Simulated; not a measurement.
**SiO2 with an O vacancy: Gradients around a point defect**

Defect: an O vacancy, cell charge +2, 23 atoms; a supercell of SiO2 (space group I-42d) built from a computed structure from the Materials Project (it need not be an observed phase), with the ions relaxed around the defect (PBE).

Space group C2 (No. 5); a = 9.9092, b = 9.9092, c = 7.3113 Å.

| site | Wyckoff | site symmetry | x | y | z |
| --- | --- | --- | --- | --- | --- |
| Si1 | 4c | 1 | 0.1711 | 0.8611 | 0.8343 |
| Si2 | 4c | 1 | 0.8836 | 0.1306 | 0.3706 |
| Si3 | 4c | 1 | 0.3704 | 0.1174 | 0.3870 |
| Si4 | 4c | 1 | 0.1175 | 0.3803 | 0.8679 |
| O9 | 4c | 1 | 0.2504 | 0.6740 | 0.4849 |
| O11 | 2a | 2 | 0.0000 | 0.4394 | 0.0000 |
| O12 | 4c | 1 | 0.3368 | 0.5136 | 0.2202 |
| O13 | 4c | 1 | 0.0821 | 0.7514 | 0.7359 |
| O14 | 4c | 1 | 0.0587 | 0.2575 | 0.7450 |
| O15 | 4c | 1 | 0.8157 | 0.4996 | 0.2531 |
| O20 | 4c | 1 | 0.2410 | 0.3171 | 0.9972 |
| O21 | 2b | 2 | 0.0000 | 0.5646 | 0.5000 |
| O22 | 2b | 2 | 0.0000 | 0.0672 | 0.5000 |

One atom of each set is listed; the run and its k-mesh use a cell of 23 atoms with edges of 7.31, 7.01, 10.13 Å.

The vacancy sits at fractional position (0.5000, 0.4234, 0.0000).

Method: Kohn–Sham DFT, PBE, plane waves and PAW, scalar-relativistic, 420 eV cutoff, Γ-centred 4×4×4 k-points, Fermi–Dirac smearing 0.01 eV, cell charge +2.

Conventions: |V_zz| ≥ |V_yy| ≥ |V_xx|, η = (V_xx − V_yy)/V_zz, C_Q = eQV_zz/h.

Moments used: Q(17O) = -25.58 mb. A dash for C_Q marks nuclei without such a moment.

The last gradient column comes from a run on the pure host: its own cell of 6 atoms at the same lattice, PBE, 9×9×9 k-points, ions relaxed with PBE. Small differences can come from the two k-meshes.

Problem. List the sites by distance from the defect with their parameters.

Solution. The run is not spin-polarised.

```tsv
site	atoms alike	distance (Å)	V_zz (10²¹ V/m²)	η	C_Q (MHz)	V_zz (η) in the pure host
Si1	2	2.17	12.18	0.03	–	0.018 (0.00)
O12	2	2.45	9.48	0.33	-5.87	9.39 (0.20)
O13	2	2.70	8.80	0.76	-5.44	9.39 (0.20)
O20	2	2.77	8.99	0.24	-5.56	9.39 (0.20)
Si2	2	3.59	2.33	0.13	–	0.018 (0.00)
O15	2	3.71	8.96	0.31	-5.54	9.39 (0.20)
Si3	2	4.34	2.28	0.05	–	0.018 (0.00)
O21	1	5.10	9.20	0.20	-5.69	9.39 (0.20)
```

The nearest sites are listed, then the nearest (where missing) and the farthest of each element: 8 of 13 sites, with |V_zz| up to 9.29 on the others.

Against the pure host, among the host's own atoms, the gradient tensor moves most on Si1 at 2.17 Å, by 12.18 along its most changed direction (V_zz from 0.018 to 12.18); on O21, the farthest listed (5.10 Å), it moves by 1.05.

The defect repeats with the cell of 23 atoms, so it feels its images. O21 lies about as near to a second image as to the first, so V_zz and η there (zeros too) aren't those beside a lone defect. A uniform background compensates the cell's charge.

The relaxation (10 steps) took 8.3 min of wall time (8.3 min of CPU time) and 0.95 GiB at its peak, on 1 thread of Arm Neoverse V2 (aarch64; 8 cores open to the job, memory cap 3.0 GiB, no GPU), a shared host with a load of 0.3 a core.
